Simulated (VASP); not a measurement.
Input of a VASP 6.6.1 run:

File INCAR:

```
PREC = Accurate
ENCUT = 520
EDIFF = 1E-7
ISMEAR = -1
SIGMA = 0.1
LREAL = False
LASPH = True
NELM = 100
ALGO = Fast
ISIF = 2
LWAVE = False
LCHARG = False
GGA = PE
NBANDS = 20
```

File KPOINTS:

```
Automatic mesh
0
Gamma
  12 12 7
```

File POSCAR:

```
NiH2O2
1.0
    3.1523740000      0.0000000000      0.0000000000
   -1.5761870000      2.7300380000      0.0000000000
    0.0000000000      0.0000000000      4.6436720000
Ni O H
1 2 2
Direct
    0.0000000000      0.0000000000      0.0000000000
    0.3333000000      0.6667000000      0.2153000000
    0.6667000000      0.3333000000      0.7847000000
    0.3333000000      0.6667000000      0.4537000000
    0.6667000000      0.3333000000      0.5463000000
```

Potentials or basis: VASP PAW PBE potentials, release 64 (Ni, O, H).

The run is started by

```bash
$ cat potpaw_PBE.64/Ni/POTCAR potpaw_PBE.64/O/POTCAR potpaw_PBE.64/H/POTCAR > POTCAR
$ mpirun -np 1 vasp_std > vasp.out
```

Question: Predict the largest force.

Answer: 3.324 eV/Å.

Question: Estimate the pressure.

Answer: -10.6 GPa.

Question: Predict the band gap on the k mesh.

Answer: None (metal or under the smearing width).

Stress tensor (GPa, compression positive):
```
  0.45   0.00   0.00
  0.00   0.46   0.00
  0.00   0.00 -32.84
```

Caveat: the run has no spin polarisation; semilocal functionals often make such compounds metallic where correlation or magnetic order opens a gap, which also shifts bond lengths; forces of over 1 eV/Å show positions far from the minimum, so gaps and moduli don't describe the material at rest. With open d or f shells a metallic result of PBE can be an artefact of self-interaction; +U or a hybrid may open a gap.

The PBE single point behind this (5 atoms in its input) needed 82 s (wall time) on one MPI rank of Intel Xeon 6975P-C (Granite Rapids). The host was shared with other jobs, which can slow a run.
